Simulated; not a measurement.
Coordination and Sc-45 quadrupole coupling in Sc5Ge3

Cell: a Materials Project structure (computed, not necessarily an observed phase), atoms as given.

Space group P6_3/mcm (No. 193); a = 7.9430, c = 5.9124 Å, γ = 120.00°.

```csv
site,Wyckoff,site symmetry,x,y,z
Sc1,4d,3.2,0.3333,0.6667,0.0000
Sc5,6g,m2m,0.2408,0.0000,0.2500
Ge,6g,m2m,0.6067,0.0000,0.2500
```

One atom of each set is listed.

Method: Kohn–Sham DFT, r2SCAN, plane waves and PAW, scalar-relativistic, 500 eV cutoff, Γ-centred 5×5×6 k-points, Fermi–Dirac smearing 0.05 eV.

Q(Sc-45) = -220.0 mb.

(1) Rank these Sc sites by |C_Q|, smallest first.
A. Sc1: 6 Ge at 2.86 Å, 8 Sc at 2.96–3.42 Å
B. Sc5: 5 Ge at 2.73–3.19 Å, 10 Sc at 3.31–3.52 Å

Answers

(1) A (2.60 MHz, η = 0.00), B (13.6 MHz, η = 0.73).

An axis of threefold or higher order runs through Sc1, so V_zz lies along it and η is zero.

With no gap above 0.1 eV, as in a metal, the gradients converge slowly in k; expect changes of a tenth or more on a denser mesh.

Cost: the run behind this (16 atoms in its input) needed 2.1 min on one thread of Intel Xeon Platinum 8259CL (Skylake/Cascade Lake). The host was shared, so the time is rough. The program was a development build.
